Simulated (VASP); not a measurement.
# H8N2O (Pnma) in VASP: a series of runs, part 2 of 2

VASP 6.6.1.

### Step 3. Electric field gradients, r2SCAN

The input, POSCAR:

```
H8N2O
1.0
    8.8243050000      0.0000000000      0.0000000000
    0.0000000000      4.4434970000      0.0000000000
    0.0000000000      0.0000000000      8.7588020000
H N O
32 8 4
Direct
    0.8534650000      0.2500000000      0.3003130000
    0.8310130000      0.5502630000      0.4983580000
    0.5875300000      0.5654150000      0.3696410000
    0.5684510000      0.2500000000      0.5843580000
    0.5875300000      0.9345850000      0.3696410000
    0.8310130000      0.9497370000      0.4983580000
    0.6818380000      0.2500000000      0.1711400000
    0.0195310000      0.2500000000      0.4261950000
    0.3534650000      0.2500000000      0.1996870000
    0.1818380000      0.2500000000      0.3288600000
    0.0875300000      0.5654150000      0.1303590000
    0.3310130000      0.5502630000      0.0016420000
    0.0684510000      0.2500000000      0.9156420000
    0.5195310000      0.2500000000      0.0738050000
    0.3310130000      0.9497370000      0.0016420000
    0.0875300000      0.9345850000      0.1303590000
    0.1465350000      0.7500000000      0.6996870000
    0.1689870000      0.4497370000      0.5016420000
    0.4124700000      0.4345850000      0.6303590000
    0.9804690000      0.7500000000      0.5738050000
    0.1689870000      0.0502630000      0.5016420000
    0.4124700000      0.0654150000      0.6303590000
    0.4315490000      0.7500000000      0.4156420000
    0.3181620000      0.7500000000      0.8288600000
    0.6465350000      0.7500000000      0.8003130000
    0.6689870000      0.0502630000      0.9983580000
    0.9315490000      0.7500000000      0.0843580000
    0.8181620000      0.7500000000      0.6711400000
    0.6689870000      0.4497370000      0.9983580000
    0.4804690000      0.7500000000      0.9261950000
    0.9124700000      0.0654150000      0.8696410000
    0.9124700000      0.4345850000      0.8696410000
    0.6363580000      0.2500000000      0.0621790000
    0.1363580000      0.2500000000      0.4378210000
    0.3636420000      0.7500000000      0.9378210000
    0.8636420000      0.7500000000      0.5621790000
    0.4780000000      0.2500000000      0.6576370000
    0.9780000000      0.2500000000      0.8423630000
    0.5220000000      0.7500000000      0.3423630000
    0.0220000000      0.7500000000      0.1576370000
    0.7930880000      0.2500000000      0.3938690000
    0.2930880000      0.2500000000      0.1061310000
    0.2069120000      0.7500000000      0.6061310000
    0.7069120000      0.7500000000      0.8938690000
```

The input, INCAR.step1:

```
SYSTEM = H8N2O
ALGO = Normal ; EDIFF = 1E-4
ENCUT = 520 ; GGA = PE
ISMEAR = -1 ; LASPH = .True.
LCHARG = .False. ; LREAL = Auto
LWAVE = .True. ; NBANDS = 76
NELM = 80 ; PREC = Accurate
SIGMA = 0.02
```

The input, INCAR.step2:

```
SYSTEM = H8N2O
ALGO = Normal ; EDIFF = 1E-8
ENCUT = 520 ; ISIF = 2
ISMEAR = -1 ; ISTART = 1
LASPH = .True. ; LCHARG = .False.
LEFG = .True. ; LMIXTAU = .True.
LREAL = Auto ; LWAVE = .False.
METAGGA = R2SCAN ; NBANDS = 76
NELM = 80 ; PREC = Accurate
SIGMA = 0.02
```

The input, KPOINTS:

```
k-points
0
Gamma
  3 5 3
  0 0 0
```

Potentials or basis: VASP PAW PBE potentials, release 64 (H, N, O).

Run with:

```
cat potpaw_PBE.64/H/POTCAR potpaw_PBE.64/N/POTCAR potpaw_PBE.64/O/POTCAR > POTCAR
cp INCAR.step1 INCAR
mpirun -np 1 vasp_std > vasp.out
cp INCAR.step2 INCAR
mpirun -np 1 vasp_std > vasp.out
```

OUTCAR:

```text
SYSTEM = H8N2O
   EDIFF = 1E-8
   ENCUT = 520
   ISIF = 2
   ISMEAR = -1
   ISTART = 1
   LASPH = .True.
   LREAL = Auto
   METAGGA = R2SCAN
   NELM = 80
   PREC = Accurate

 ion  position               nearest neighbor table
   1  0.853  0.250  0.300-  41 0.98
   2  0.831  0.550  0.498-  36 1.09
   3  0.588  0.565  0.370-  39 1.03
   4  0.568  0.250  0.584-  37 1.02
   5  0.588  0.935  0.370-  39 1.03
   6  0.831  0.950  0.498-  36 1.09
[... 24 lines left out ...]
  31  0.912  0.065  0.870-  38 1.03
  32  0.912  0.435  0.870-  38 1.03
  33  0.636  0.250  0.062-   7 1.04  14 1.04  26 1.09  29 1.09
  34  0.136  0.250  0.438-  10 1.04   8 1.04  18 1.09  21 1.09
  35  0.364  0.750  0.938-  24 1.04  30 1.04  12 1.09  15 1.09
[... 1154 lines left out ...]
  44      -9.940   -76.566    86.506    -0.000    91.847    -0.000
---------------------------------------------------------------------

 Electric field gradients after diagonalization (V/A^2)
 (convention: |V_zz| > |V_xx| > |V_yy|)
----------------------------------------------------------------------
 ion       V_xx      V_yy      V_zz     asymmetry (V_yy - V_xx)/ V_zz
----------------------------------------------------------------------
   1     -22.426   -19.880    42.306       0.060
   2      -7.613    -6.549    14.162       0.075
   3     -18.168   -14.306    32.475       0.119
   4     -20.017   -15.486    35.502       0.128
   5     -18.168   -14.306    32.475       0.119
   6      -7.613    -6.549    14.162       0.075
[... 36 lines left out ...]
  43     -76.566   -65.454   142.020       0.078
  44     -76.566   -65.454   142.020       0.078
----------------------------------------------------------------------

           NMR quadrupolar parameters

 Cq : quadrupolar parameter    Cq=e*Q*V_zz/h
 eta: asymmetry parameters     (V_yy - V_xx)/ V_zz
 Q  : nuclear electric quadrupole moment in mb (millibarn)
----------------------------------------------------------------------
 ion       Cq(MHz)       eta       Q (mb)
----------------------------------------------------------------------
   1       0.102       0.060       1.000
   2       0.034       0.075       1.000
   3       0.079       0.119       1.000
   4       0.086       0.128       1.000
   5       0.079       0.119       1.000
   6       0.034       0.075       1.000
[... 36 lines left out ...]
  43       0.343       0.078       1.000
  44       0.343       0.078       1.000
----------------------------------------------------------------------
```

OUTCAR.step1:

```text
SYSTEM = H8N2O
   EDIFF = 1E-4
   ENCUT = 520
   GGA = PE
   ISMEAR = -1
   LASPH = .True.
   LREAL = Auto
   NELM = 80
[... 1097 lines left out ...]
      7.33311      4.22015      4.36502         0.067728     -0.170141      0.012293
[... 36 lines left out ...]
      1.82585      3.33262      5.30898        -0.008823      0.000000     -0.068836
      6.23801      3.33262      7.82922        -0.008823      0.000000      0.068836
 -----------------------------------------------------------------------------------
    total drift:                                0.000000     -0.000000      0.000000

  FREE ENERGIE OF THE ION-ELECTRON SYSTEM (eV)
  ---------------------------------------------------
  free  energy   TOTEN  =      -216.2916020337 eV

  energy  without entropy=     -216.2916020337  energy(sigma->0) =     -216.29160203
```

Run time: 30 min. Hardware: 1 thread of Intel Xeon Platinum 8259CL at 2.50GHz (Skylake/Cascade Lake), shared host; peak memory 0.58 GiB.

Results:

- Free energy: -229.2626 eV
- Pressure: -3.5 GPa
- Largest force: 0.539 eV/Å
- Band gap on the k mesh: 4.37 eV, indirect (least direct gap 4.53 eV)

Forces in eV/Å, atoms in the order of the input:
```
H   -0.298  0.000  0.449
H    0.129  0.350  0.129
H   -0.173  0.391 -0.109
H   -0.229  0.000  0.176
H   -0.173 -0.391 -0.109
H    0.129 -0.350  0.129
H   -0.168  0.000 -0.378
H    0.239  0.000  0.101
H   -0.298  0.000 -0.449
H   -0.168  0.000  0.378
H   -0.173  0.391  0.109
H    0.129  0.350 -0.129
H   -0.229  0.000 -0.176
H    0.239  0.000 -0.101
H    0.129 -0.350 -0.129
H   -0.173 -0.391  0.109
H    0.298  0.000 -0.449
H   -0.129 -0.350 -0.129
H    0.173 -0.391  0.109
H   -0.239  0.000 -0.101
H   -0.129  0.350 -0.129
H    0.173  0.391  0.109
H    0.229  0.000 -0.176
H    0.168  0.000  0.378
H    0.298  0.000  0.449
H   -0.129  0.350  0.129
H    0.229  0.000  0.176
H    0.168  0.000 -0.378
H   -0.129 -0.350  0.129
H   -0.239  0.000  0.101
H    0.173  0.391 -0.109
H    0.173 -0.391 -0.109
N    0.220  0.000 -0.173
N    0.220  0.000  0.173
N   -0.220  0.000  0.173
N   -0.220  0.000 -0.173
N   -0.216  0.000 -0.322
N   -0.216  0.000  0.322
N    0.216  0.000  0.322
N    0.216  0.000 -0.322
O    0.205  0.000 -0.198
O    0.205  0.000  0.198
O   -0.205  0.000  0.198
O   -0.205  0.000 -0.198
```

Levels at points of the mesh, in eV from the valence-band top:
```tsv
k point	band 46	band 47	band 48	band 49	band 50	band 51
(0.00, 0.00, 0.00)	-0.22	-0.17	-0.15	4.37	6.31	6.58
```

Electric field gradients, principal values (V/Å²):
```
atom      Vxx      Vyy      Vzz
 1 H  -19.880  -22.426   42.306
 2 H   -6.549   -7.613   14.162
 3 H  -14.306  -18.168   32.475
 4 H  -15.486  -20.017   35.502
 5 H  -14.306  -18.168   32.475
 6 H   -6.549   -7.613   14.162
 7 H  -14.088  -15.374   29.462
 8 H  -13.666  -14.608   28.275
 9 H  -19.880  -22.426   42.306
10 H  -14.088  -15.374   29.462
11 H  -14.306  -18.168   32.475
12 H   -6.549   -7.613   14.162
13 H  -15.486  -20.017   35.502
14 H  -13.666  -14.608   28.275
15 H   -6.549   -7.613   14.162
16 H  -14.306  -18.168   32.475
17 H  -19.880  -22.426   42.306
18 H   -6.549   -7.613   14.162
19 H  -14.306  -18.168   32.475
20 H  -13.666  -14.608   28.275
21 H   -6.549   -7.613   14.162
22 H  -14.306  -18.168   32.475
23 H  -15.486  -20.017   35.502
24 H  -14.088  -15.374   29.462
25 H  -19.880  -22.426   42.306
26 H   -6.549   -7.613   14.162
27 H  -15.486  -20.017   35.502
28 H  -14.088  -15.374   29.462
29 H   -6.549   -7.613   14.162
30 H  -13.666  -14.608   28.275
31 H  -14.306  -18.168   32.475
32 H  -14.306  -18.168   32.475
33 N    0.376   18.462  -18.839
34 N    0.376   18.462  -18.839
35 N    0.376   18.462  -18.839
36 N    0.376   18.462  -18.839
37 N   36.705   41.062  -77.766
38 N   36.705   41.062  -77.766
39 N   36.705   41.062  -77.766
40 N   36.705   41.062  -77.766
41 O  -65.454  -76.566  142.020
42 O  -65.454  -76.566  142.020
43 O  -65.454  -76.566  142.020
44 O  -65.454  -76.566  142.020
```

Caveat: the PAW data sets were made with another functional, which shifts forces and pressure a little; an odd mesh through Γ misses points on the zone boundary, where band edges often lie. r2SCAN opens gaps a little over a GGA but as a rule still falls short of measured ones.

### Step 4. Electric field gradients, RPBE

The input, INCAR:

```
SYSTEM = H8N2O
PREC = Accurate ; ENCUT = 520
EDIFF = 1E-8 ; ISMEAR = -1
SIGMA = 0.02 ; LREAL = Auto
LASPH = .TRUE. ; NELM = 100
ALGO = Fast ; ISIF = 2
LWAVE = .FALSE. ; LCHARG = .FALSE.
GGA = RP ; LEFG = .TRUE.
NBANDS = 76
```

The input, KPOINTS:

```
Automatic mesh
0
G
  3 5 3
  0 0 0
```

POSCAR is that of step 3.

Potentials or basis: VASP PAW PBE potentials, release 64 (H, N, O).

Run with:

```
cat potpaw_PBE.64/H/POTCAR potpaw_PBE.64/N/POTCAR potpaw_PBE.64/O/POTCAR > POTCAR
mpirun -np 1 vasp_std > vasp.out
```

OUTCAR:

```text
SYSTEM = H8N2O
   PREC = Accurate
   ENCUT = 520
   EDIFF = 1E-8
   ISMEAR = -1
   LREAL = Auto
   LASPH = .TRUE.
   NELM = 100
   ISIF = 2
   GGA = RP

 ion  position               nearest neighbor table
   1  0.853  0.250  0.300-  41 0.98
   2  0.831  0.550  0.498-  36 1.09
   3  0.588  0.565  0.370-  39 1.03
   4  0.568  0.250  0.584-  37 1.02
   5  0.588  0.935  0.370-  39 1.03
   6  0.831  0.950  0.498-  36 1.09
[... 24 lines left out ...]
  31  0.912  0.065  0.870-  38 1.03
  32  0.912  0.435  0.870-  38 1.03
  33  0.636  0.250  0.062-   7 1.04  14 1.04  26 1.09  29 1.09
  34  0.136  0.250  0.438-  10 1.04   8 1.04  18 1.09  21 1.09
  35  0.364  0.750  0.938-  24 1.04  30 1.04  12 1.09  15 1.09
  36  0.864  0.750  0.562-  28 1.04  20 1.04   2 1.09   6 1.09
  37  0.478  0.250  0.658-   4 1.02  19 1.03  22 1.03
  38  0.978  0.250  0.842-  13 1.02  31 1.03  32 1.03
  39  0.522  0.750  0.342-  23 1.02   5 1.03   3 1.03
  40  0.022  0.750  0.158-  27 1.02  16 1.03  11 1.03
  41  0.793  0.250  0.394-   1 0.98
  42  0.293  0.250  0.106-   9 0.98
[... 1094 lines left out ...]

  FREE ENERGIE OF THE ION-ELECTRON SYSTEM (eV)
  ---------------------------------------------------
  free  energy   TOTEN  =      -213.3118716380 eV

  energy  without entropy=     -213.3118716380  energy(sigma->0) =     -213.31187164

 Electric field gradients (V/A^2)
---------------------------------------------------------------------
 ion       V_xx      V_yy      V_zz      V_xy      V_xz      V_yz
---------------------------------------------------------------------
   1      -1.838   -22.550    24.387     0.000   -28.582     0.000
   2      -4.990     7.487    -2.497     5.467     2.787     8.870
   3      -0.454    16.159   -15.706   -20.898     5.187    -9.291
   4      15.108   -15.592     0.484    -0.000   -26.940     0.000
   5      -0.454    16.159   -15.706    20.898     5.187     9.291
   6      -4.990     7.487    -2.497    -5.467     2.787    -8.870
[... 36 lines left out ...]
  43      -9.381   -76.308    85.688    -0.000   -89.889     0.000
  44      -9.381   -76.308    85.688    -0.000    89.889     0.000
---------------------------------------------------------------------

 Electric field gradients after diagonalization (V/A^2)
 (convention: |V_zz| > |V_xx| > |V_yy|)
----------------------------------------------------------------------
 ion       V_xx      V_yy      V_zz     asymmetry (V_yy - V_xx)/ V_zz
----------------------------------------------------------------------
   1     -22.550   -20.172    42.721       0.056
   2      -7.809    -6.781    14.590       0.070
   3     -18.255   -14.411    32.665       0.118
   4     -20.118   -15.592    35.710       0.127
   5     -18.255   -14.411    32.665       0.118
   6      -7.809    -6.781    14.590       0.070
[... 36 lines left out ...]
  43     -76.308   -63.530   139.838       0.091
  44     -76.308   -63.530   139.838       0.091
----------------------------------------------------------------------

           NMR quadrupolar parameters

 Cq : quadrupolar parameter    Cq=e*Q*V_zz/h
 eta: asymmetry parameters     (V_yy - V_xx)/ V_zz
 Q  : nuclear electric quadrupole moment in mb (millibarn)
----------------------------------------------------------------------
 ion       Cq(MHz)       eta       Q (mb)
----------------------------------------------------------------------
   1       0.103       0.056       1.000
   2       0.035       0.070       1.000
   3       0.079       0.118       1.000
   4       0.086       0.127       1.000
   5       0.079       0.118       1.000
   6       0.035       0.070       1.000
[... 36 lines left out ...]
  43       0.338       0.091       1.000
  44       0.338       0.091       1.000
----------------------------------------------------------------------
```

It took 12 min on 1 thread of Intel Xeon Platinum 8259CL at 2.50GHz (Skylake/Cascade Lake), shared host; peak memory 0.54 GiB.

What came out:

```yaml
Free_energy: -213.3119 eV
Pressure: 0.4 GPa
Largest_force: 0.305 eV/Å
Band_gap_on_the_k_mesh: 4.15 eV, indirect (least direct gap 4.29 eV)
```

Forces in eV/Å, atoms in the order of the input:
```
H   -0.162  0.000  0.228
H    0.088  0.234  0.058
H   -0.101  0.281 -0.061
H   -0.134  0.000  0.078
H   -0.101 -0.281 -0.061
H    0.088 -0.234  0.058
H   -0.088  0.000 -0.239
H    0.088  0.000  0.071
H   -0.162  0.000 -0.228
H   -0.088  0.000  0.239
H   -0.101  0.281  0.061
H    0.088  0.234 -0.058
H   -0.134  0.000 -0.078
H    0.088  0.000 -0.071
H    0.088 -0.234 -0.058
H   -0.101 -0.281  0.061
H    0.162  0.000 -0.228
H   -0.088 -0.234 -0.058
H    0.101 -0.281  0.061
H   -0.088  0.000 -0.071
H   -0.088  0.234 -0.058
H    0.101  0.281  0.061
H    0.134  0.000 -0.078
H    0.088  0.000  0.239
H    0.162  0.000  0.228
H   -0.088  0.234  0.058
H    0.134  0.000  0.078
H    0.088  0.000 -0.239
H   -0.088 -0.234  0.058
H   -0.088  0.000  0.071
H    0.101  0.281 -0.061
H    0.101 -0.281 -0.061
N    0.251  0.000 -0.132
N    0.251  0.000  0.132
N   -0.251  0.000  0.132
N   -0.251  0.000 -0.132
N   -0.111  0.000 -0.097
N   -0.111  0.000  0.097
N    0.111  0.000  0.097
N    0.111  0.000 -0.097
O    0.055  0.000 -0.028
O    0.055  0.000  0.028
O   -0.055  0.000  0.028
O   -0.055  0.000 -0.028
```

Stress tensor (GPa, compression positive):
```
 1.32  0.00  0.00
 0.00 -0.01  0.00
 0.00  0.00 -0.14
```

Levels at points of the mesh, in eV from the valence-band top:
| k point | band 44 | band 45 | band 46 | band 47 | band 48 | band 49 | band 50 | band 51 | band 52 | band 53 |
| --- | --- | --- | --- | --- | --- | --- | --- | --- | --- | --- |
| (0.00, 0.00, 0.00) | -0.29 | -0.25 | -0.20 | -0.17 | -0.14 | 4.15 | 6.06 | 6.26 | 6.54 | 7.28 |

Electric field gradients, principal values (V/Å²):
| atom | Vxx | Vyy | Vzz |
| --- | --- | --- | --- |
| 1 H | -20.172 | -22.550 | 42.721 |
| 2 H | -6.781 | -7.809 | 14.590 |
| 3 H | -14.411 | -18.255 | 32.665 |
| 4 H | -15.592 | -20.118 | 35.710 |
| 5 H | -14.411 | -18.255 | 32.665 |
| 6 H | -6.781 | -7.809 | 14.590 |
| 7 H | -14.193 | -15.435 | 29.627 |
| 8 H | -13.764 | -14.662 | 28.425 |
| 9 H | -20.172 | -22.550 | 42.721 |
| 10 H | -14.193 | -15.435 | 29.627 |
| 11 H | -14.411 | -18.255 | 32.665 |
| 12 H | -6.781 | -7.809 | 14.590 |
| 13 H | -15.592 | -20.118 | 35.710 |
| 14 H | -13.764 | -14.662 | 28.425 |
| 15 H | -6.781 | -7.809 | 14.590 |
| 16 H | -14.411 | -18.255 | 32.665 |
| 17 H | -20.172 | -22.550 | 42.721 |
| 18 H | -6.781 | -7.809 | 14.590 |
| 19 H | -14.411 | -18.255 | 32.665 |
| 20 H | -13.764 | -14.662 | 28.425 |
| 21 H | -6.781 | -7.809 | 14.590 |
| 22 H | -14.411 | -18.255 | 32.665 |
| 23 H | -15.592 | -20.118 | 35.710 |
| 24 H | -14.193 | -15.435 | 29.627 |
| 25 H | -20.172 | -22.550 | 42.721 |
| 26 H | -6.781 | -7.809 | 14.590 |
| 27 H | -15.592 | -20.118 | 35.710 |
| 28 H | -14.193 | -15.435 | 29.627 |
| 29 H | -6.781 | -7.809 | 14.590 |
| 30 H | -13.764 | -14.662 | 28.425 |
| 31 H | -14.411 | -18.255 | 32.665 |
| 32 H | -14.411 | -18.255 | 32.665 |
| 33 N | 0.348 | 17.935 | -18.283 |
| 34 N | 0.348 | 17.935 | -18.283 |
| 35 N | 0.348 | 17.935 | -18.283 |
| 36 N | 0.348 | 17.935 | -18.283 |
| 37 N | 37.361 | 41.652 | -79.013 |
| 38 N | 37.361 | 41.652 | -79.013 |
| 39 N | 37.361 | 41.652 | -79.013 |
| 40 N | 37.361 | 41.652 | -79.013 |
| 41 O | -63.530 | -76.308 | 139.838 |
| 42 O | -63.530 | -76.308 | 139.838 |
| 43 O | -63.530 | -76.308 | 139.838 |
| 44 O | -63.530 | -76.308 | 139.838 |

Caveat: the PAW data sets were made with another functional, which shifts forces and pressure a little; an odd mesh through Γ misses points on the zone boundary, where band edges often lie.

### Step 5. The runs side by side

```tsv
level	gap on the mesh (eV)	pressure (GPa)	largest force (eV/Å)
PBE	3.91	-0.9	0.30
r2SCAN	4.37	-3.5	0.54
RPBE	4.15	0.4	0.30
```

Alike in all rows: task electric field gradients; potentials or basis VASP PAW PBE potentials, release 64 (H, N, O); no spin polarisation; cell as given; k mesh 3 × 5 × 3; cutoff (eV) 520; smearing fermi-dirac 0.02 eV.

On the cell as given the gap runs from 3.91 eV (PBE) to 4.37 eV (r2SCAN). The pressure there spans -3.5 GPa (r2SCAN) to 0.4 GPa (RPBE); a positive pressure means that this level wants a larger cell, a negative one a smaller.

Caveats: an odd mesh through Γ misses points on the zone boundary, where band edges often lie; the PAW data sets were made with another functional, which shifts forces and pressure a little (some runs).

Total energies depend on the potentials used, so only differences within one code and one set of settings carry meaning.
